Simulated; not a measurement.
**AlGaN2: a stacking-fault curve**

The task, for AlGaN2: slide the crystal rigidly across a (0 0 1) plane.

Program: an electronic-structure code. Level of theory: DFT LDA, scalar-relativistic, plane waves, PAW. These are calculated values, not measurements.

2 further runs of the same task are left out: 2 set aside as unsound or not needed. Runs told in other sessions of the task aren't counted.

**1. The structure to begin with**

The structure is tetragonal, space group P-4m2 (No. 115). Conventional cell: a = 3.115 Å, b = 3.115 Å, c = 4.384 Å, α = 90.00°, β = 90.00°, γ = 90.00°. Al (site symmetry -4m2) is surrounded by 4 N at 1.88 Å. Around Ga (site symmetry -4m2) lie 4 N at 1.93 Å. N (site symmetry 2mm) has 2 Al at 1.88 Å and 2 Ga at 1.93 Å in its first shell of neighbours.

As a file:

```
Al Ga N
1.0
    -3.11529    0.00000    0.00000
     0.00000   -3.11529    0.00000
     0.00000    0.00000   13.15299
Al Ga N
3 3 6
Direct
  0.50000 0.50000 0.16667
  0.50000 0.50000 0.50000
  0.50000 0.50000 0.83333
  0.00000 0.00000 0.33333
  0.00000 0.00000 0.66667
  0.00000 0.00000 0.00000
  0.50000 0.00000 0.24668
  0.50000 0.00000 0.58002
  0.50000 0.00000 0.91335
  0.00000 0.50000 0.08665
  0.00000 0.50000 0.41998
  0.00000 0.50000 0.75332
```

It goes back to an entry of the Materials Project, which need not be the stable form.

It is built from the cell relaxed beforehand with the same method (10.64 Å³/atom).

**2. Zero of energy**

The cell is repeated 3 times, 12 atoms in all. The reference gives a free energy of -14915.6741 eV, pressure -0.01 GPa, largest force 0.001 eV/Å and gap on the mesh 3.05 eV. It was computed beforehand with the settings of the runs below.

**3. Next: a stacking-fault curve**

The cut lies on the cell's a–b face, a (0 0 1) plane of area 9.71 Å², between layers 1.14 Å apart (Ga below, N above); the cell is 13.2 Å thick. Vector c is tilted by f times 1·a + 0·b (length 3.115 Å) with the atoms' Cartesian places fixed: one unrelaxed fault per cell.

**4. Point f = 0.200**

The input, input.yaml:

```yaml
crystal:
  lattice:
    - [-3.1152864692, 0.0, 0.0]
    - [0.0, -3.1152864692, 0.0]
    - [-0.6230572938, 0.0, 13.1529905387]
  atoms:
    - { symbol: Al, position: [0.4753266667, 0.5, 0.1233666667] }
    - { symbol: Al, position: [0.40866, 0.5, 0.4567] }
    - { symbol: Al, position: [0.3419933333, 0.5, 0.7900333333] }
    - { symbol: Ga, position: [0.9419933333, 1.0, 0.2900333333] }
    - { symbol: Ga, position: [0.8753266667, 1.0, 0.6233666667] }
    - { symbol: Ga, position: [0.80866, 1.0, 0.9567] }
    - { symbol: "N", position: [0.459323245, 1.0, 0.2033837749] }
    - { symbol: "N", position: [0.3926565784, 1.0, 0.5367171082] }
    - { symbol: "N", position: [0.3259899117, 1.0, 0.8700504416] }
    - { symbol: "N", position: [-0.0086699117, 0.5, 0.0433495584] }
    - { symbol: "N", position: [-0.0753365784, 0.5, 0.3766828918] }
    - { symbol: "N", position: [-0.142003245, 0.5, 0.7100162251] }
basis:
  ecutwfc: 420
kpoints:
  mp_grid: { grid: [7, 7, 2] }
hamiltonian:
  xc: lda
scf:
  occupations: { method: gaussian, width: 0.05 }
output:
  forces: true
  stress: true
  eigenvalues: true
```

Run with:

```
$ dft run input.yaml --threads 2 --pin off --max-ram 5120MiB --backend cpu --events-out ev --progress --plain --runs-dir out
```

What it wrote, cut to the lines that bear on the results:

```text
Warning: RAYON_NUM_THREADS=2 ignored (pool sized by the plan → 2); use --threads N
[...]
Pseudopotentials: kind: paw
Pseudopotential: Al, paw, valence charge 3, recommended cutoff 420 eV (normal), Al.paw
Pseudopotential: Ga, paw, valence charge 13, recommended cutoff 420 eV (normal), Ga.paw
Pseudopotential: N, paw, valence charge 5, recommended cutoff 420 eV (normal), N.paw
Functional definition: SPW92
[...]
Crystal: 12 atoms, lattice volume = 127.650 Å³
Basis set: ecut = 420 eV, 2525 PW (Γ)
Bands: 51, of which v1, the nominal top of the filled ones, is band 39 counted from 1 (38 counted from 0)
Symmetry: 2 space group operations
Space group: Pm (ITA 6), of the structure as read, at distance tolerance 5.0e-5 Å
k-points: 32 of 98 (time reversal used)
[...]
SCF iter   1: F=—  HF=-14914.919629 eV  |F-HF|=—  |Δ(HF+E_count)|=         —  Δρ=1.17e-2  dr2=1.79e-1  ethr=1.77e-3  ⟨swp⟩=7.4  Hψ=7009  notcnv=0  defer=48
[...]
SCF iter   7: F=-14914.865625 eV  HF=-14914.865625 eV  |F-HF|=5.13e-8  |Δ(HF+E_count)|=   4.62e-7  Δρ=7.53e-6  dr2=8.16e-8  ethr=1.28e-10  ⟨swp⟩=9.2  Hψ=7293  notcnv=0
[...]
SCF converged after 7 iterations
Free energy (F): -14914.865625 eV
[...]
E sigma→0 (E₀):  -14914.865625 eV
Fermi energy:    9.847497 eV
[...]
--- Forces (eV/Å), atoms counted from 1 ---
  atom   1  Al     0.14541543    -0.00000000     0.35750738
  atom   2  Al    -0.00238921     0.00000000    -0.06641151
  atom   3  Al    -0.11204075     0.00000000    -0.10370429
  atom   4  Ga    -0.01556599     0.00000000    -0.08054025
  atom   5  Ga    -0.00954927     0.00000000    -0.05327489
  atom   6  Ga    -1.75460162    -0.00000000     0.52497665
  atom   7  N      0.20005532    -0.00000000     0.09363351
  atom   8  N     -0.00393680    -0.00000000     0.06121561
[...]
--- Stress (GPa, compression-positive) ---
       -3.231177       0.000000       5.901985
        0.000000      -0.339047       0.000000
        5.901985       0.000000       0.731959
  P = ⅓ Tr σ = -0.9461 GPa (-9.461 kbar)
--- Band table (eV; the first three rows and the last of 32) ---
[...]
```

It took 17 s on 2 threads of Intel Xeon at 2.50GHz (Skylake/Cascade Lake), shared host; peak memory 0.47 GiB.

**5. Point f = 0.400**

The input, input.yaml:

```yaml
crystal:
  lattice:
    - [-3.1152864692, 0.0, 0.0]
    - [0.0, -3.1152864692, 0.0]
    - [-1.2461145877, 0.0, 13.1529905387]
  atoms:
    - { symbol: Al, position: [0.4506533333, 0.5, 0.1233666667] }
    - { symbol: Al, position: [0.31732, 0.5, 0.4567] }
    - { symbol: Al, position: [0.1839866667, 0.5, 0.7900333333] }
    - { symbol: Ga, position: [0.8839866667, 1.0, 0.2900333333] }
    - { symbol: Ga, position: [0.7506533333, 1.0, 0.6233666667] }
    - { symbol: Ga, position: [0.61732, 1.0, 0.9567] }
    - { symbol: "N", position: [0.41864649, 1.0, 0.2033837749] }
    - { symbol: "N", position: [0.2853131567, 1.0, 0.5367171082] }
    - { symbol: "N", position: [0.1519798234, 1.0, 0.8700504416] }
    - { symbol: "N", position: [-0.0173398234, 0.5, 0.0433495584] }
    - { symbol: "N", position: [-0.1506731567, 0.5, 0.3766828918] }
    - { symbol: "N", position: [-0.28400649, 0.5, 0.7100162251] }
basis:
  ecutwfc: 420
kpoints:
  mp_grid: { grid: [7, 7, 2] }
hamiltonian:
  xc: lda
scf:
  occupations: { method: gaussian, width: 0.05 }
output:
  forces: true
  stress: true
  eigenvalues: true
```

Run with:

```
$ dft run input.yaml --threads 2 --pin off --max-ram 5120MiB --backend cpu --events-out ev --progress --plain --runs-dir out
```

What it wrote, cut to the lines that bear on the results:

```text
Warning: RAYON_NUM_THREADS=2 ignored (pool sized by the plan → 2); use --threads N
[...]
[... 5 set-up lines as earlier in the session ...]
[...]
Crystal: 12 atoms, lattice volume = 127.650 Å³
Basis set: ecut = 420 eV, 2523 PW (Γ)
Bands: 51, of which v1, the nominal top of the filled ones, is band 39 counted from 1 (38 counted from 0)
[... 2 set-up lines as earlier in the session ...]
k-points: 32 of 98 (time reversal used)
[...]
SCF iter   8: F=-14913.013386 eV  HF=-14913.013386 eV  |F-HF|=7.16e-8  |Δ(HF+E_count)|=   7.67e-9  Δρ=4.84e-6  dr2=2.33e-8  ethr=1.28e-10  ⟨swp⟩=10.4  Hψ=6617  notcnv=0
[...]
SCF converged after 8 iterations
Free energy (F): -14913.013386 eV
[...]
E sigma→0 (E₀):  -14913.013386 eV
Fermi energy:    9.528777 eV
[...]
--- Forces (eV/Å), atoms counted from 1 ---
  atom   1  Al    -0.04215774     0.00000000     0.97957614
  atom   2  Al    -0.00348919     0.00000000    -0.14195360
  atom   3  Al    -0.11025624     0.00000000    -0.34536385
  atom   4  Ga    -0.02171113     0.00000000    -0.19525688
  atom   5  Ga    -0.01146894     0.00000000    -0.09513990
  atom   6  Ga    -1.75936600     0.00000000     0.51141592
  atom   7  N      0.21991519     0.00000000     0.24981831
  atom   8  N     -0.00357928     0.00000000     0.12704678
[...]
--- Stress (GPa, compression-positive) ---
      -10.173936       0.000000       5.537050
        0.000000       1.345143       0.000000
        5.537051       0.000000       4.372269
  P = ⅓ Tr σ = -1.4855 GPa (-14.855 kbar)
--- Band table (eV; the first three rows and the last of 32) ---
[...]
```

It took 21 s on 2 threads of Intel Xeon at 2.50GHz (Skylake/Cascade Lake), shared host; peak memory 0.47 GiB.

**6. f = 0.100**

The input, input.yaml:

```yaml
crystal:
  lattice:
    - [-3.1152864692, 0.0, 0.0]
    - [0.0, -3.1152864692, 0.0]
    - [-0.3115286469, 0.0, 13.1529905387]
  atoms:
    - { symbol: Al, position: [0.4876633333, 0.5, 0.1233666667] }
    - { symbol: Al, position: [0.45433, 0.5, 0.4567] }
    - { symbol: Al, position: [0.4209966667, 0.5, 0.7900333333] }
    - { symbol: Ga, position: [0.9709966667, 1.0, 0.2900333333] }
    - { symbol: Ga, position: [0.9376633333, 1.0, 0.6233666667] }
    - { symbol: Ga, position: [0.90433, 1.0, 0.9567] }
    - { symbol: "N", position: [0.4796616225, 1.0, 0.2033837749] }
    - { symbol: "N", position: [0.4463282892, 1.0, 0.5367171082] }
    - { symbol: "N", position: [0.4129949558, 1.0, 0.8700504416] }
    - { symbol: "N", position: [-0.0043349558, 0.5, 0.0433495584] }
    - { symbol: "N", position: [-0.0376682892, 0.5, 0.3766828918] }
    - { symbol: "N", position: [-0.0710016225, 0.5, 0.7100162251] }
basis:
  ecutwfc: 420
kpoints:
  mp_grid: { grid: [7, 7, 2] }
hamiltonian:
  xc: lda
scf:
  occupations: { method: gaussian, width: 0.05 }
output:
  forces: true
  stress: true
  eigenvalues: true
  write_density: true
  write_potential: true
  elf: true
  volumetric_format: npy
```

Run with:

```
$ dft run input.yaml --threads 2 --pin off --max-ram 5120MiB --backend cpu --events-out ev --progress --plain --runs-dir out
```

What it wrote, cut to the lines that bear on the results:

```text
Warning: RAYON_NUM_THREADS=2 ignored (pool sized by the plan → 2); use --threads N
[...]
[... 5 set-up lines as earlier in the session ...]
[...]
Crystal: 12 atoms, lattice volume = 127.650 Å³
Basis set: ecut = 420 eV, 2521 PW (Γ)
Bands: 51, of which v1, the nominal top of the filled ones, is band 39 counted from 1 (38 counted from 0)
[... 2 set-up lines as earlier in the session ...]
k-points: 32 of 98 (time reversal used)
[...]
SCF iter   7: F=-14915.472205 eV  HF=-14915.472205 eV  |F-HF|=4.64e-8  |Δ(HF+E_count)|=   1.70e-7  Δρ=4.04e-6  dr2=5.66e-8  ethr=1.28e-10  ⟨swp⟩=16.3  Hψ=11005  notcnv=0
[...]
SCF converged after 7 iterations
Free energy (F): -14915.472205 eV
[...]
E sigma→0 (E₀):  -14915.472205 eV
Fermi energy:    9.924321 eV
[...]
--- Forces (eV/Å), atoms counted from 1 ---
  atom   1  Al     0.11550714    -0.00000000     0.09617090
  atom   2  Al    -0.00119176     0.00000000    -0.01920072
  atom   3  Al    -0.06137994     0.00000000    -0.02678099
  atom   4  Ga    -0.00743929     0.00000000    -0.02275569
  atom   5  Ga    -0.00500583     0.00000000    -0.01580976
  atom   6  Ga    -0.85874602    -0.00000000     0.18827115
  atom   7  N      0.10316254    -0.00000000     0.02572281
  atom   8  N     -0.00229092    -0.00000000     0.01731054
[...]
--- Stress (GPa, compression-positive) ---
       -0.813622       0.000000       3.145867
        0.000000      -0.216386       0.000000
        3.145867       0.000000       0.092869
  P = ⅓ Tr σ = -0.3124 GPa (-3.124 kbar)
--- Band table (eV; the first three rows and the last of 32) ---
[...]
```

It took 23 s on 2 threads of Intel Xeon at 2.50GHz (Skylake/Cascade Lake), shared host; peak memory 0.48 GiB.

Density in a lattice plane of the grid's cell (edges 3.12 and 13.16 Å, at 0.000 of the third edge), which holds Ga and N.

Ten even steps from '0' (0.05 e/Å³) to '9' (37.05 e/Å³):
```
400007
000000
000000
000000
000000
000000
200001
300002
000000
000000
000000
000000
000000
900002
100000
000000
000000
000000
000000
000000
```
Columns run along the first of these edges and rows up along the second, over one cell in 6 and 20 even steps from the bottom left corner. Atoms in the plane (fractional): Ga at (0.97, 0.29), Ga at (0.94, 0.62), Ga at (0.90, 0.96), N at (0.48, 0.20), N at (0.45, 0.54), N at (0.41, 0.87).

ELF in the same plane.

Values, 12 rows by 6 columns:
```
0.13 0.48 0.79 0.79 0.43 0.12
0.11 0.62 0.76 0.78 0.64 0.13
0.05 0.05 0.12 0.14 0.06 0.05
0.14 0.22 0.12 0.10 0.20 0.17
0.10 0.37 0.79 0.78 0.54 0.15
0.07 0.54 0.78 0.76 0.70 0.21
0.05 0.05 0.10 0.15 0.06 0.05
0.12 0.23 0.14 0.09 0.18 0.20
0.09 0.28 0.77 0.77 0.65 0.19
0.06 0.43 0.77 0.75 0.75 0.31
0.05 0.04 0.08 0.15 0.08 0.06
0.16 0.19 0.09 0.13 0.24 0.14
```
Columns run along the first of these edges and rows up along the second, over one cell in 6 and 12 even steps from the bottom left corner. Atoms in the plane (fractional): Ga at (0.97, 0.29), Ga at (0.94, 0.62), Ga at (0.90, 0.96), N at (0.48, 0.20), N at (0.45, 0.54), N at (0.41, 0.87).

Both are smooth fields of the valence electrons: close to the nuclei they are not physical.

The highest ELF values outside the cores: 0.90 on the N–Al line, 0.8 Å from N; 0.83 on the N–Ga line, 0.7 Å from N; 0.83 in the shell around N, 0.6 Å from N.

**7. Point f = 0.300**

The input, input.yaml:

```yaml
crystal:
  lattice:
    - [-3.1152864692, 0.0, 0.0]
    - [0.0, -3.1152864692, 0.0]
    - [-0.9345859408, 0.0, 13.1529905387]
  atoms:
    - { symbol: Al, position: [0.46299, 0.5, 0.1233666667] }
    - { symbol: Al, position: [0.36299, 0.5, 0.4567] }
    - { symbol: Al, position: [0.26299, 0.5, 0.7900333333] }
    - { symbol: Ga, position: [0.91299, 1.0, 0.2900333333] }
    - { symbol: Ga, position: [0.81299, 1.0, 0.6233666667] }
    - { symbol: Ga, position: [0.71299, 1.0, 0.9567] }
    - { symbol: "N", position: [0.4389848675, 1.0, 0.2033837749] }
    - { symbol: "N", position: [0.3389848675, 1.0, 0.5367171082] }
    - { symbol: "N", position: [0.2389848675, 1.0, 0.8700504416] }
    - { symbol: "N", position: [-0.0130048675, 0.5, 0.0433495584] }
    - { symbol: "N", position: [-0.1130048675, 0.5, 0.3766828918] }
    - { symbol: "N", position: [-0.2130048675, 0.5, 0.7100162251] }
basis:
  ecutwfc: 420
kpoints:
  mp_grid: { grid: [7, 7, 2] }
hamiltonian:
  xc: lda
scf:
  occupations: { method: gaussian, width: 0.05 }
output:
  forces: true
  stress: true
  eigenvalues: true
```

Run with:

```
$ dft run input.yaml --threads 2 --pin off --max-ram 5120MiB --backend cpu --events-out ev --progress --plain --runs-dir out
```

What it wrote, cut to the lines that bear on the results:

```text
[...]
SCF converged after 8 iterations
Free energy (F): -14913.944336 eV
[...]
E sigma→0 (E₀):  -14913.944336 eV
Fermi energy:    9.749991 eV
[...]
--- Forces (eV/Å), atoms counted from 1 ---
  atom   1  Al     0.06378459    -0.00000000     0.69553860
  atom   2  Al    -0.00349185     0.00000000    -0.11543232
  atom   3  Al    -0.13719245     0.00000000    -0.21819609
  atom   4  Ga    -0.02268653     0.00000000    -0.14701254
  atom   5  Ga    -0.01260496     0.00000000    -0.08731569
  atom   6  Ga    -2.25990887    -0.00000000     0.64896665
  atom   7  N      0.26084533    -0.00000000     0.17729017
  atom   8  N     -0.00464530    -0.00000000     0.10560465
[...]
--- Stress (GPa, compression-positive) ---
       -6.779237       0.000000       7.190942
        0.000000       0.286620       0.000000
        7.190943       0.000000       2.290568
  P = ⅓ Tr σ = -1.4007 GPa (-14.007 kbar)
--- Band table (eV; the first three rows and the last of 32) ---
[...]
```

Wall time 19 s (2 threads of Intel Xeon at 2.50GHz (Skylake/Cascade Lake), shared host); peak memory 0.47 GiB.

**8. f = 0.500**

The input, input.yaml:

```yaml
crystal:
  lattice:
    - [-3.1152864692, 0.0, 0.0]
    - [0.0, -3.1152864692, 0.0]
    - [-1.5576432346, 0.0, 13.1529905387]
  atoms:
    - { symbol: Al, position: [0.4383166667, 0.5, 0.1233666667] }
    - { symbol: Al, position: [0.27165, 0.5, 0.4567] }
    - { symbol: Al, position: [0.1049833333, 0.5, 0.7900333333] }
    - { symbol: Ga, position: [0.8549833333, 1.0, 0.2900333333] }
    - { symbol: Ga, position: [0.6883166667, 1.0, 0.6233666667] }
    - { symbol: Ga, position: [0.52165, 1.0, 0.9567] }
    - { symbol: "N", position: [0.3983081126, 1.0, 0.2033837749] }
    - { symbol: "N", position: [0.2316414459, 1.0, 0.5367171082] }
    - { symbol: "N", position: [0.0649747792, 1.0, 0.8700504416] }
    - { symbol: "N", position: [-0.0216747792, 0.5, 0.0433495584] }
    - { symbol: "N", position: [-0.1883414459, 0.5, 0.3766828918] }
    - { symbol: "N", position: [-0.3550081126, 0.5, 0.7100162251] }
basis:
  ecutwfc: 420
kpoints:
  mp_grid: { grid: [7, 7, 2] }
hamiltonian:
  xc: lda
scf:
  occupations: { method: gaussian, width: 0.05 }
output:
  forces: true
  stress: true
  eigenvalues: true
```

Run with:

```
$ dft run input.yaml --threads 2 --pin off --max-ram 5120MiB --backend cpu --events-out ev --progress --plain --runs-dir out
```

What it wrote, cut to the lines that bear on the results:

```text
[...]
SCF converged after 14 iterations
Free energy (F): -14912.585165 eV
[...]
E sigma→0 (E₀):  -14912.584370 eV
Entropy (-TS):   -0.001590 eV (-0.133 meV/atom)
Fermi energy:    9.365094 eV
[...]
--- Forces (eV/Å), atoms counted from 1 ---
  atom   1  Al    -0.00002119     0.00000000     1.09958893
  atom   2  Al    -0.00001747     0.00000000    -0.14436813
  atom   3  Al    -0.00001732     0.00000000    -0.41861959
  atom   4  Ga     0.00001441     0.00000000    -0.20584753
  atom   5  Ga     0.00001196     0.00000000    -0.08520038
  atom   6  Ga    -0.00000111     0.00000000     0.36874607
  atom   7  N      0.00001764     0.00000000     0.28428476
  atom   8  N      0.00001307     0.00000000     0.12642713
[...]
--- Stress (GPa, compression-positive) ---
      -11.608081       0.000000       0.000342
        0.000000       1.746499       0.000000
        0.000342       0.000000       5.573708
  P = ⅓ Tr σ = -1.4293 GPa (-14.293 kbar)
--- Band table (eV; the first three rows and the last of 32) ---
[...]
```

Wall time 26 s (2 threads of Intel Xeon at 2.50GHz (Skylake/Cascade Lake), shared host); peak memory 0.47 GiB.

**9. All points together**

All points in order; energies are free energies above the reference cell:

| f | γ (mJ/m²) | shear traction (GPa) | gap on the mesh (eV) |
| --- | --- | --- | --- |
| 0.000 | 0 | 0.0 | 3.05 |
| 0.100 | 333 | 21.5 | 2.97 |
| 0.200 | 1335 | 42.1 | 2.63 |
| 0.300 | 2856 | 52.9 | 1.92 |
| 0.400 | 4393 | 41.1 | 0.67 |
| 0.500 | 5099 | 0.0 | 0.08 |

Not run, since symmetry makes them alike: 0.600 repeats 0.400, 0.800 repeats 0.200, 0.700 repeats 0.300, 0.900 repeats 0.100. Energy, pressure and gap are the same there.

**10. Results**

| quantity | value |
| --- | --- |
| highest fault energy sampled | 5099 mJ/m² at f = 0.500 |
| largest shear traction sampled | 52.9 GPa |

The highest point computed is 5099 mJ/m², at f = 0.500; the true top can lie between points. The values are for rigid blocks: relaxation normal to the plane would bring them down. The gap on the mesh stays between 0.08 and 3.05 eV.
